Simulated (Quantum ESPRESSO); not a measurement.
TiAu under changes of volume

One of the cells (17.228 Å³/atom); the others are scaled copies at fixed shape and fractional positions:

```
Au Ti
1.0
     3.25400    0.00000    0.00000
     0.00000    3.25400    0.00000
     0.00000    0.00000    3.25400
Au Ti
1 1
Direct
  0.00000 0.00000 0.00000
  0.50000 0.50000 0.50000
```

Measurements of this composition are mostly on another form, of space group No. 51.

* Program: Quantum ESPRESSO 7.5
* Functional: PBEsol
* Potentials or basis: GBRV 1.5 PBEsol
* Cutoff: 612 eV
* Density cutoff: 4898 eV
* k mesh: 8 × 8 × 8
* Occupations: fermi-dirac, width 0.05 eV
* Spin: no spin polarisation

| volume (Å³/atom) | energy over the lowest point (meV/atom) | pressure (GPa) |
| --- | --- | --- |
| 16.194 | 5.38 | 4.4 |
| 16.538 | 0.00 | 0.8 |
| 16.883 | ? | ? |
| 17.228 | 10.33 | -5.3 |
| 17.572 | 24.52 | -7.8 |
| 17.917 | 43.81 | -10.0 |
| 18.261 | 67.62 | -12.0 |

Problem. What does the run at 16.883 Å³/atom give?

Solution. Energy over the lowest point 1.93 meV/atom; pressure -2.4 GPa.

Worked out: A Birch-Murnaghan fit of order 3 (a polynomial in V^(-2/3)) to the other rows has its minimum at 16.61 Å³/atom with B0 = V·E''(V) = 160 GPa and B' = 4.7. It gives 1.92 meV/atom at 16.883 Å³/atom, against the run's 1.93, and -dE/dV = -2.5 GPa, against -2.4.

Energies are extrapolated to zero smearing.

Time and hardware: 7 timed runs behind this (PBEsol single point; inputs of 2 atoms) needed 7.8 to 9.7 s of wall time each (median 8.7 s), on 2 MPI ranks of AMD EPYC 9R45 (Zen 5). Launch command: `OMP_NUM_THREADS=1 mpirun -n 2 pw.x -nk 2 -in pw.in > pw.out`. The hosts were shared with other jobs.
